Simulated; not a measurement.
Runs of the program on WS2 (Tungstenite). The structure is hexagonal, space group P6_3/mmc (No. 194). Conventional cell: a = 3.180 Å, b = 3.180 Å, c = 12.500 Å, α = 90.00°, β = 90.00°, γ = 120.00°. W (site symmetry -6m2) has 6 S at 2.41 Å as nearest neighbours. Around S (site symmetry 3m) lie 3 W at 2.41 Å.

```tsv
task	level	cell	smearing	points for each segment of the path	gap on the mesh (eV)	pressure (GPa)	relaxed volume (Å³/atom)	largest force (eV/Å)
relaxation of cell and atoms	PBEsol+D4	relaxed	fermi-dirac 0.05 eV	-	0.84	0.0	16.93	-
band structure	revPBE	as given	fermi-dirac 0.05 eV	14	1.16	4.2	-	(b)
relaxation of cell and atoms	BLYP+D4	relaxed	fermi-dirac 0.05 eV	-	0.91	0.0	17.64	-
single point	LDA	as given	gaussian 0.02 eV	-	1.04	-5.6	-	0.36
band structure	LDA	as given	fermi-dirac 0.05 eV	14	1.04	-5.6	-	0.36
relaxation of cell and atoms	PBEsol+D3(BJ)	relaxed	fermi-dirac 0.05 eV	-	(c)	0.0	(a)	-
relaxation of cell and atoms	LDA	relaxed	fermi-dirac 0.05 eV	-	0.90	0.0	17.16	-
band structure	BLYP	as given	fermi-dirac 0.05 eV	14	1.13	9.5	-	0.53
relaxation of cell and atoms	BLYP+D3(BJ)	relaxed	fermi-dirac 0.05 eV	-	0.84	0.0	17.28	-
relaxation of cell and atoms	revPBE	relaxed	fermi-dirac 0.05 eV	-	1.90	0.0	26.22	-
```

Alike in all rows: potentials or basis built-in PAW; no spin polarisation; k mesh 10 × 10 × 3; cutoff (eV) 420.

Estimate the missing entries.

(a) 16.48; (b) 0.18; (c) 0.72.

Caveats: spin-orbit coupling is left out, which moves the levels of the heavy elements; the PAW data sets come from PBE, with cores solved anew for the run's functional, which leaves a small shift of forces and pressure; odd divisions of the mesh miss points on the zone boundary, where band edges often lie, so the gap on the mesh can be too wide (some runs); the plane-wave basis is chosen anew once the cell has moved, so the energies of steps on either side of that aren't comparable (some runs); the k mesh misses the band edges, so the gap on the mesh is wider than the one along the path (some runs); this functional lacks dispersion, which binds the layers, so the pressure and a relaxed spacing across them are unreliable (some runs); the volume moved by over 15 % (some runs).

A k mesh can miss the band edges, and the runs leave out spin-orbit coupling on W.

Runs at the PBE level aren't shown here.

Timing: 10 timed runs behind this (inputs of 6 atoms) took 5.9 s to 3.1 min of wall time each (median 38 s), on 2 threads of Intel Xeon at 2.5 GHz (Skylake/Cascade Lake). Among them: LDA single point, 5.9 s; BLYP band structure, 23 s; BLYP+D3(BJ) cell relaxation, 37 s; BLYP+D4 cell relaxation, 39 s; PBEsol+D4 cell relaxation, 54 s; revPBE cell relaxation, 3.1 min. Launch command: `dft run input.yaml --threads 2 --pin off --max-ram 5632MiB --backend cpu --events-out ev --progress --plain --runs-dir out`. The times give a sense of scale, and aren't a controlled comparison. The hosts were shared, so the times are rough. The program was a development build.
